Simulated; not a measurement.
# CrTe2 (P-3m1): a series of runs, part 2 of 2

## 4. Band structure, PBEsol+U, collinear spin, ferromagnetic start

Input file input.yaml:

```yaml
crystal:
  lattice:
    - [3.8632595901, 0.0, 0.0]
    - [-1.9316297951, 3.3456809465, 0.0]
    - [0.0, 0.0, 6.1995532122]
  atoms:
    - { symbol: Te, position: [0.6666666667, 0.3333333333, 0.74787547] }
    - { symbol: Te, position: [0.3333333333, 0.6666666667, 0.25212453] }
    - { symbol: Cr, position: [0.0, 0.0, 0.5], spin: 3.0 }
hamiltonian:
  xc: pbesol
  pseudopotentials: { kind: paw }
  hubbard: { sites: [{ species: Cr, l: d, u_eff: 8.0 }] }
magnetization:
  spin_polarized: true
kpoints:
  mp_grid: { grid: [8, 8, 5] }
  band_path:
    path:
      - [[0.0, 0.0, 0.0], [0.5, 0.0, 0.0], [0.3333333333, 0.3333333333, 0.0], [0.0, 0.0, 0.0], [0.0, 0.0, 0.5], [0.5, 0.0, 0.5], [0.3333333333, 0.3333333333, 0.5], [0.0, 0.0, 0.5]]
      - [[0.5, 0.0, 0.5], [0.5, 0.0, 0.0]]
      - [[0.3333333333, 0.3333333333, 0.0], [0.3333333333, 0.3333333333, 0.5]]
    npoints: 14
scf:
  occupations: { method: fermi_dirac, width: 0.05 }
  n_extra_bands: 7
output:
  forces: true
  stress: true
  eigenvalues: true
  fatbands: false
```

Potentials or basis: built-in PAW.

Command:

```console
$ dft run input.yaml --threads 2 --pin off --max-ram 5632MiB --backend cpu --events-out ev --progress --plain --runs-dir out
```

Log:

```text
Warning: RAYON_NUM_THREADS=2 ignored (pool sized by the plan → 2); use --threads N
Te: projections on atomic orbitals take those of the free atom [Kr] 4d10 5s2 5p4, of charge +0.00 (hamiltonian.pseudopotentials.projection_atoms); the dataset's partial waves leave at most 7.8e-6 of an orbital's norm unspanned inside its sphere
Cr: projections on atomic orbitals take those of the free atom [Ne] 3s2 3p6 3d5 4s1, of charge +0.00 (hamiltonian.pseudopotentials.projection_atoms); the dataset's partial waves leave at most 7.0e-7 of an orbital's norm unspanned inside its sphere
scf.n_extra_bands = 7 over 23 filled bands (N_el = 46.0): the run solves 30 bands
Engine: dft, aarch64-unknown-linux-gnu
[... 86 lines left out ...]
        0.000000      -0.000000       3.658002
  P = ⅓ Tr σ = 5.3466 GPa (53.466 kbar)
--- Band table (eV; the first three rows and the last of 80) ---
  k-point 0 ↑: bands = ["-62.0530", "-33.5936", "-33.5761", "-33.5761", "-26.7281", "-26.7281", "-26.7185", "-26.7185", "-26.7161", "-26.7121", "-26.7110", "-26.7110", "-26.7066", "-26.7066", "-2.6246", "-0.7511", "3.3667", "4.5204", "4.5204", "5.6326", "5.6326", "6.5213", "10.6962", "10.6962", "11.0470", "11.6708", "11.6708", "14.3764", "15.4765", "16.8232"]
  k-point 1 ↑: bands = ["-62.0531", "-33.5936", "-33.5761", "-33.5761", "-26.7273", "-26.7273", "-26.7192", "-26.7192", "-26.7159", "-26.7123", "-26.7113", "-26.7113", "-26.7064", "-26.7064", "-2.5262", "-0.9792", "3.6087", "4.5232", "4.5232", "5.6322", "5.6322", "6.7327", "10.2540", "10.5899", "10.5899", "11.8218", "11.8218", "14.4846", "16.0386", "16.6933"]
  k-point 2 ↑: bands = ["-62.0534", "-33.5936", "-33.5761", "-33.5761", "-26.7255", "-26.7255", "-26.7209", "-26.7209", "-26.7155", "-26.7128", "-26.7117", "-26.7117", "-26.7061", "-26.7061", "-2.2981", "-1.3895", "3.9618", "4.5277", "4.5277", "5.6316", "5.6316", "7.4559", "8.8020", "10.4559", "10.4559", "12.0341", "12.0341", "14.7192", "16.4029", "16.4893"]
  k-point 39 ↓: bands = ["-58.1680", "-29.7689", "-29.7369", "-29.7353", "-26.8047", "-26.8012", "-26.7992", "-26.7974", "-26.7943", "-26.7930", "-26.7917", "-26.7915", "-26.7898", "-26.7896", "-0.8360", "-0.7180", "5.4806", "5.7427", "6.4483", "7.0729", "8.9984", "9.2437", "14.7619", "15.0064", "15.5837", "15.8767", "16.0823", "16.4201", "17.1113", "17.3471"]
Occupation matrices written to <dir>
```

Wall time 15 s (2 threads of Arm Neoverse V2, shared host); peak memory 0.64 GiB.

What came out:

```yaml
Free_energy: -17148.6665 eV
Pressure: 5.3 GPa
Largest_force: 0.950 eV/Å
Band_gap_on_the_k_mesh: none (metal or under the smearing width)
Net_moment: 3.06 μB per cell
Absolute_moment: 5.38 μB per cell
Site_moments: Te -0.34; Cr +3.85 μB
```

Forces in eV/Å, atoms in the order of the input:
```
Te   0.000  0.000  0.950
Te   0.000  0.000 -0.950
Cr   0.000  0.000  0.000
```

Levels at the corners of the path, in eV from the Fermi level:
Spin up:
```tsv
point	band 23	band 24	band 25	band 26	band 27	band 28
Γ	1.22	1.22	1.57	2.19	2.19	4.90
M	-2.24	-2.23	-1.18	0.85	2.34	4.87
K	-1.88	-1.34	-1.34	0.15	0.15	4.02
Γ	1.22	1.22	1.57	2.19	2.19	4.90
A	-1.20	0.96	0.96	2.59	2.59	5.29
L	-2.97	-0.77	-0.44	1.50	1.74	4.53
H	-2.70	-2.29	-2.29	1.88	1.88	6.08
A	-1.20	0.96	0.96	2.59	2.59	5.29
L	-2.97	-0.77	-0.44	1.50	1.74	4.53
M	-2.24	-2.23	-1.18	0.85	2.34	4.87
K	-1.88	-1.34	-1.34	0.15	0.15	4.02
H	-2.70	-2.29	-2.29	1.88	1.88	6.08
```
Spin down:
```tsv
point	band 18	band 19	band 20	band 21	band 22	band 23	band 24	band 25	band 26	band 27
Γ	-0.31	-0.31	0.92	0.92	1.20	4.99	5.78	5.80	5.80	6.34
M	-3.30	-2.45	-1.34	-1.13	-0.17	3.91	5.24	5.86	6.60	7.06
K	-2.84	-2.84	-1.94	-1.67	-1.67	4.15	6.05	6.05	6.85	6.85
Γ	-0.31	-0.31	0.92	0.92	1.20	4.99	5.78	5.80	5.80	6.34
A	-1.94	-0.09	-0.09	0.63	0.63	5.52	5.61	5.78	5.78	6.95
L	-4.27	-0.88	-0.87	-0.75	-0.61	4.60	4.84	5.00	5.78	6.24
H	-3.68	-3.45	-2.84	-0.21	-0.21	5.45	5.45	6.04	6.59	6.59
A	-1.94	-0.09	-0.09	0.63	0.63	5.52	5.61	5.78	5.78	6.95
L	-4.27	-0.88	-0.87	-0.75	-0.61	4.60	4.84	5.00	5.78	6.24
M	-3.30	-2.45	-1.34	-1.13	-0.17	3.91	5.24	5.86	6.60	7.06
K	-2.84	-2.84	-1.94	-1.67	-1.67	4.15	6.05	6.05	6.85	6.85
H	-3.68	-3.45	-2.84	-0.21	-0.21	5.45	5.45	6.04	6.59	6.59
```

Eigenvalues of the final occupation matrices:
```csv
site,spin,trace,eigenvalues
site 1,1,4.60,0.82 0.82 0.99 0.99 0.99
site 1,2,0.31,0.03 0.03 0.03 0.11 0.11
```

Caveat: the magnetic or orbital state may not be the lowest; spin-orbit coupling is left out, which moves the levels of the heavy elements; this functional lacks dispersion, which binds the layers, so the pressure and a relaxed spacing across them are unreliable; a cell with one magnetic atom can't hold antiferromagnetic order, which such compounds often take; the PAW data sets come from PBE, with cores solved anew for the run's functional, which leaves a small shift of forces and pressure; the U is typed as a test and isn't derived for this compound. The state reached can hang on the start; a lower one may exist.

## 5. Summary

```csv
U,gap on the mesh (eV),pressure (GPa),moment (μB),largest force (eV/Å)
Cr d U = 5 eV,none,1.9,2.85,0.47
Cr d U = 6 eV,none,3.2,2.92,0.63
Cr d U = 8 eV,none,5.3,3.06,0.95
```

Alike in all rows: task band structure; level PBEsol+U; potentials or basis built-in PAW; spin collinear, ferromagnetic start; cell as given; k mesh 8 × 8 × 5; cutoff (eV) 420; smearing fermi-dirac 0.05 eV.

Every run on the cell as given and a fine mesh finds a metal.

Caveats: the magnetic or orbital state may not be the lowest; spin-orbit coupling is left out, which moves the levels of the heavy elements; this functional lacks dispersion, which binds the layers, so the pressure and a relaxed spacing across them are unreliable; a cell with one magnetic atom can't hold antiferromagnetic order, which such compounds often take; the PAW data sets come from PBE, with cores solved anew for the run's functional, which leaves a small shift of forces and pressure; the U is typed as a test and isn't derived for this compound.

Total energies depend on the potentials used, so only differences within one code and one set of settings carry meaning.
